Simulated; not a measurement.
## Two states of FeBiO₃

```xyz
10
Lattice="2.8082 1.6213 4.6616 -2.8082 1.6213 4.6616 0.0000 -3.2426 4.6616" Properties=species:S:1:pos:R:3 pbc="T T T"
Bi    0.0000    0.0000    0.0000
Bi    0.0000    0.0000    6.9925
Fe    0.0000    0.0000    3.1021
Fe    0.0000    0.0000   10.0946
O    -0.3375   -1.5376    8.6750
O     1.5004    0.4765    8.6750
O    -1.1629    1.0611    8.6750
O     1.1629   -2.1814    6.3441
O    -2.4706    0.0837    6.3441
O     1.3078    2.0978    6.3441
```

Method: PBE, with U_eff = 6.26 eV on Fe d (all-electron-ortho-atomic projectors); PAW, plane waves to 420 eV, 4×4×4 Γ-centred mesh, fermi-dirac occupations (width 0.1 eV), atoms fixed.

State A: Fe3 up, Fe4 down (collinear spin). State B: Fe3 up, Fe4 up (collinear spin).

Compare the two self-consistent states.

State A is lower by 41.7 meV an atom at zero smearing.

```json
{"state": "A", "free energy (meV/atom)": "0.0", "largest moment in a small sphere (μB)": "3.89", "net moment (μB/cell)": "0.00", "gap on mesh (eV)": "2.50", "pressure (GPa)": "2.8", "largest force (eV/Å)": "0.28"}
{"state": "B", "free energy (meV/atom)": "41.7", "largest moment in a small sphere (μB)": "3.98", "net moment (μB/cell)": "10.00", "gap on mesh (eV)": "1.82", "pressure (GPa)": "3.9", "largest force (eV/Å)": "0.34"}
```

Origin: a database entry at a rescaled volume. Caveats: no spin-orbit coupling, which can shift this gap by tenths of an eV; gaps of Fe, Co and Ni magnets come out low on these datasets.

Of two timed runs behind this (inputs of 10 atoms), the shorter needed 51 s of wall time and the longer 91 s, on 2 threads (processor not recorded). The program was a development build.
